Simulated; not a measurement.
# TiGa: properties at the relaxed cell

One table from this session's results is given with a row withheld; the runs are named, their logs left out.

Program: an electronic-structure code. Level of theory: DFT PBE, scalar-relativistic, plane waves, PAW. These are calculated values, not measurements.

1 further run of the same task is left out (set aside as unsound or not needed).

**The structure to begin with**

Symmetry: P4/mmm, No. 123, tetragonal system. Conventional cell: a = 2.817 Å, b = 2.817 Å, c = 3.969 Å, α = 90.00°, β = 90.00°, γ = 90.00°. Ti (site symmetry 4/mmm) has 8 Ga at 2.81 Å and 4 Ti at 2.82 Å as nearest neighbours. Ga (site symmetry 4/mmm) is surrounded by 8 Ti at 2.81 Å and 4 Ga at 2.82 Å.

Structure file:

```
Ti Ga
1.0
     2.81732    0.00000    0.00000
     0.00000    2.81732    0.00000
     0.00000    0.00000    3.96872
Ti Ga
1 1
Direct
  0.50000 0.50000 0.50000
  0.00000 0.00000 0.00000
```

It goes back to an entry of the Materials Project, which need not be the stable form.

This cell was relaxed beforehand with the same method: volume 15.75 Å³/atom, gap on the mesh none (metal).

The first run:

The input, input.yaml:

```yaml
crystal:
  lattice:
    - [2.8173173457, 0.0, 0.0]
    - [0.0, 2.8173173457, 0.0]
    - [0.0, 0.0, 3.9687214262]
  atoms:
    - { symbol: Ti, position: [0.5, 0.5, 0.5] }
    - { symbol: Ga, position: [0.0, 0.0, 0.0] }
basis:
  ecutwfc: 420
kpoints:
  mp_grid: { grid: [16, 16, 10] }
  band_path:
    path:
      - [[0.0, 0.0, 0.0], [0.0, 0.5, 0.0], [0.5, 0.5, 0.0], [0.0, 0.0, 0.0], [0.0, 0.0, 0.5], [0.0, 0.5, 0.5], [0.5, 0.5, 0.5], [0.0, 0.0, 0.5]]
      - [[0.0, 0.5, 0.0], [0.0, 0.5, 0.5]]
      - [[0.5, 0.5, 0.0], [0.5, 0.5, 0.5]]
    npoints: 14
hamiltonian:
  xc: pbe
scf:
  occupations: { method: gaussian, width: 0.1 }
  n_extra_bands: 6
output:
  forces: true
  stress: true
  eigenvalues: true
  populations: true
  dos: { projected: true, de: 0.02, nscf_kmesh: { grid: [24, 24, 15] } }
  bader: true
  write_density: true
  write_potential: true
  elf: true
  volumetric_format: npy
```

Command:

```
> dft run input.yaml --threads 1 --pin off --max-ram 2560MiB --backend cpu --events-out ev --progress --plain --runs-dir out
```

Among the steps run: Electronic structure at the relaxed geometry; Back to the database's cell; Volume × 0.97; The cell scaled to 1.03 of its volume; Volume × 0.94; Volume × 1.06; Volume × 0.91; The cell scaled to 1.10 of its volume; Volume × 0.88.

One table of the session follows, with a row left open; its other results are not shown here.

It belongs to the step «Energy against volume». 

| volume (Å³/atom) | energy above the lowest point (meV/atom) | pressure (GPa) |
| --- | --- | --- |
| 13.860 | 103.1 | 19.63 |
| 14.333 | 54.6 | 13.47 |
| 14.805 | 22.8 | 8.22 |
| 15.278 | 5.4 | 3.77 |
| 15.750 | 0.0 | 0.00 |
| 16.223 | ? | ? |
| 16.695 | 18.7 | -5.96 |
| 17.325 | 48.2 | -8.95 |

Estimate the missing values for volume (Å³/atom) = 16.223.

Worked estimate for «energy above the lowest point (meV/atom)». A straight line through the neighbours (15.750, 0.0) and (16.695, 18.7) gives 0.0 + (18.7 − 0.0) × (16.223 − 15.750) / (16.695 − 15.750) = 9.4; a parabola fitted to 4 rows on both sides gives 5.2.

**Answer.** energy above the lowest point (meV/atom): 4.9; pressure (GPa): -3.23. In «energy above the lowest point (meV/atom)» the line misses by +4.5 and the parabola by +0.3.

Wall time of the runs with 2 atoms in the input, where recorded: PBE single point (2 runs), 6.2 to 24 s each; PBE fixed-volume relaxation (7 runs), 12 to 20 s each; PBE cell relaxation, 30 s. They ran on one thread of Intel Xeon Platinum 8488C (Sapphire Rapids). Each time covers all that its run computed. The hosts were shared, and the program was a development build.
